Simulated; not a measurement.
CrCuSe2: the effect of functional

Crystal: CrCuSe2.

```
Se Cu Cr
1.0
     1.80048    1.03951    6.32486
    -1.80048    1.03951    6.32486
     0.00000   -2.07901    6.32486
Se Cu Cr
2 1 1
Direct
  0.26100 0.26100 0.26100
  0.73900 0.73900 0.73900
  0.85600 0.85600 0.85600
  0.00000 0.00000 0.00000
```

The cell isn't the ideal one: volume scaled by 0.94.

Alike in all runs:

```yaml
Program: an electronic-structure code
Task: single point
Potentials_or_basis: built-in PAW
k_mesh: 9 × 9 × 9
Occupations: fermi-dirac, width 0.05 eV
Spin: collinear spin, ferromagnetic start
Starting_moments: "[0.0, 0.0, 0.6, 3.0] μB"
```

Task: One run gave: gap on the mesh 0.27 eV; pressure 7.4 GPa; moment 3.00 μB; largest force 1.00 eV/Å. Which functional did it use?
A. LDA
B. PBEsol
C. r2SCAN

Result: C.

```csv
functional,cutoff,gap on the mesh (eV),pressure (GPa),moment (μB),largest force (eV/Å)
LDA,420 eV (not typed: the program's choice for these potentials),none,-0.8,2.93,0.80
PBEsol,420 eV (not typed: the program's choice for these potentials),none,2.9,2.97,0.77
r2SCAN,500 eV (not typed: the program's choice for these potentials),0.27,7.4,3.00,1.00
```

Caveats: only a ferromagnetic start was run, and an antiferromagnetic order may lie lower in energy; the PAW data sets come from PBE, with cores solved anew for the run's functional, which leaves a small shift of forces and pressure; the magnetic or orbital state may not be the lowest (some runs); odd divisions of the mesh miss points on the zone boundary, where band edges often lie, so the gap on the mesh can be too wide (some runs).

A k mesh can miss the band edges.

A gap of «none» marks a metal or a gap under the smearing width.

Wall time of the runs with 4 atoms in the input: PBEsol single point, 53 s; LDA single point, 64 s; r2SCAN single point, 1.8 min. They ran on 2 threads of AMD EPYC 7R43 (Zen 3). Launch command: `dft run input.yaml --threads 2 --pin off --max-ram 5632MiB --backend cpu --events-out ev --progress --plain --runs-dir out`. The times give a sense of scale, and aren't a controlled comparison. The hosts were shared with other jobs. The program was a development build.
